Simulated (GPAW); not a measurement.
Runs of GPAW 26.7.0 on SnSe2. The structure is trigonal, space group P-3m1 (No. 164). The conventional cell has a = 3.811 Å, b = 3.811 Å, c = 6.136 Å, α = 90.00°, β = 90.00°, γ = 120.00°. Sn (site symmetry -3m) is surrounded by 6 Se at 2.68 Å. Se (site symmetry 3m) has 3 Sn at 2.68 Å as nearest neighbours. 

| task | level | potentials or basis | spin | cell | k mesh | cutoff (eV) | smearing | optimizer | fmax | max steps | target pressure | band path | grid spacing | gap on the mesh (eV) | pressure (GPa) | largest force (eV/Å) |
| --- | --- | --- | --- | --- | --- | --- | --- | --- | --- | --- | --- | --- | --- | --- | --- | --- |
| relaxation of cell and atoms | PBEsol+D4 | PAW data sets generated in the run's folder for this functional, pw | off | relaxed to -1 GPa | 6 × 6 × 3 | 600 | fermi-dirac 0.05 eV | FIRE | 0.02 eV/Å | 40 | -1 GPa | - | - | 0.63 | -1.1 | 0.02 |
| band structure | optPBE-vdW | GPAW PAW data sets (gpaw-data 1.2.1), pw | SOC, no magnetisation | P-3m1, 25.73 Å³/atom | 6 × 6 × 3 | 600 | fermi-dirac 0.05 eV | - | - | - | - | GMKGALHA,LM,KH | - | 0.73 | - | (a) |
| relaxation of cell and atoms | mBEEF | GPAW PAW data sets (gpaw-data 1.2.1), pw | off | relaxed | 6 × 6 × 3 | 600 | fermi-dirac 0.05 eV | BFGS | 0.01 eV/Å | 40 | - | - | - | 1.25 | 0.0 | - |
| dielectric tensor | PBE | GPAW PAW data sets (gpaw-data 1.2.1), pw | off | P-3m1, 27.27 Å³/atom | 7 × 7 × 4 | 400 | fermi-dirac 0.001 eV | - | - | - | - | - | - | (d) | - | - |
| relaxation of cell and atoms | PBEsol+D3(BJ) | PAW data sets generated in the run's folder for this functional, pw | off | relaxed to 20 GPa | 6 × 6 × 3 | 600 | fermi-dirac 0.05 eV | BFGS | 0.02 eV/Å | 60 | 20 GPa | - | - | none | 20.0 | 0.01 |
| band structure | PBE | GPAW PAW data sets (gpaw-data 1.2.1), lcao:dzp | off | P-3m1, 25.73 Å³/atom | 6 × 6 × 3 | - | fermi-dirac 0.05 eV | - | - | - | - | GMKGALHA,LM,KH | 0.2 Å | 0.74 | - | 1.05 |
| dielectric tensor | PBE | GPAW PAW data sets (gpaw-data 1.2.1), pw | off | P-3m1, 26.76 Å³/atom | 7 × 7 × 4 | 400 | fermi-dirac 0.001 eV | - | - | - | - | - | - | (c) | - | - |
| band structure | SOGGA | PAW data sets generated in the run's folder for this functional, pw | SOC, no magnetisation | P-3m1, 25.73 Å³/atom | 6 × 6 × 3 | 600 | fermi-dirac 0.05 eV | - | - | - | - | GMKGALHA,LM,KH | - | 0.64 | (b) | 0.54 |

Task: Estimate the missing entries.

Result: (a) 1.03; (b) 2.2; (c) 0.78; (d) 0.76.

Caveats: spin-orbit coupling is left out, which moves the levels of the heavy elements (some runs); an odd mesh through Γ misses points on the zone boundary, where band edges often lie (some runs); the real-space grid changes only in steps as the cell moves (some runs); this functional lacks dispersion, which binds the layers, so the pressure and a relaxed spacing across them are unreliable (some runs); spin-orbit coupling was added after a scalar SCF, so levels and gaps hold it while energy, forces, pressure and moments don't (some runs); this program's spin-orbit splittings come out too wide for heavy elements (some runs); the PAW data sets were made with another functional, which shifts forces and pressure a little (some runs).

A k mesh can miss the band edges, and rows without SOC leave out spin-orbit coupling on Se, Sn.

A gap of «none» marks a metal or a gap under the smearing width.

Timing: 8 timed runs behind this (inputs of 3 atoms) took 36 s to 14 min of wall time each (median 2.3 min), on one thread of various AMD EPYC, Arm Neoverse and Intel Xeon processors. For example: PBE band structure, 36 s; SOGGA band structure, 68 s; optPBE-vdW band structure, 73 s; PBEsol+D3(BJ) cell relaxation, 97 s; PBEsol+D4 cell relaxation, 3 min; mBEEF cell relaxation, 14 min. This isn't a like-for-like benchmark. The hosts were shared, so the times are rough.
